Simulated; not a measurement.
Ni3Sn:

```
CELL_PARAMETERS angstrom
0.00000 2.99000 2.99000
2.99000 0.00000 2.99000
2.99000 2.99000 0.00000
ATOMIC_POSITIONS crystal
Sn 0.00000 0.00000 0.00000
Ni 0.75000 0.75000 0.75000
Ni 0.25000 0.25000 0.25000
Ni 0.50000 0.50000 0.50000
```

* Program: an electronic-structure code
* Task: single point
* Functional: PBE
* Potentials or basis: built-in PAW
* Cutoff: 420 eV (not typed: the program's choice for these potentials)
* k mesh: 8 × 8 × 8
* Occupations: fermi-dirac, width 0.05 eV
* Spin: collinear spin, ferromagnetic start
* Starting moments: [0.0, 1.0, 1.0, 1.0] μB

On this cell: pressure -3.2 GPa; largest force zero by symmetry; net moment 0.00 μB per cell; band gap on the k mesh none (metal or under the smearing width).

The same run follows on a disturbed copy (atoms moved at random, drawn with an rms of 0.05 Å):

```xyz
4
Lattice="0.0000 2.9900 2.9900 2.9900 0.0000 2.9900 2.9900 2.9900 0.0000" Properties=species:S:1:pos:R:3 pbc="T T T"
Sn   -0.0379   -0.0357    0.0333
Ni    4.5471    4.5049    4.4800
Ni    1.5096    1.4712    1.5127
Ni    2.9659    2.9901    3.0278
```

Problem. What changes?

Solution. The energy (extrapolated to zero smearing) moves by +11.0 meV/atom; pressure -2.7 GPa; largest force 0.693 eV/Å; net moment 0.00 μB per cell; band gap on the k mesh none (metal or under the smearing width).

Forces in eV/Å, atoms in the order of the input:
```
Sn   0.618  0.276 -0.146
Ni  -0.510 -0.207  0.152
Ni  -0.338 -0.051  0.140
Ni   0.229 -0.019 -0.146
```

Stress tensor (GPa, compression positive):
```
-2.88  0.10  0.07
 0.10 -2.53  0.29
 0.07  0.29 -2.55
```

Caveats: the starting moments weren't kept.

Of two timed runs behind this (PBE single point; inputs of 4 atoms), the shorter took 6.4 s of wall time and the longer 99 s, on 2 threads of Arm Neoverse V2. Launch command: `dft run input.yaml --threads 2 --pin off --max-ram 5120MiB --backend cpu --events-out ev --progress --plain --runs-dir out`. The hosts were shared with other jobs. The program was a development build.
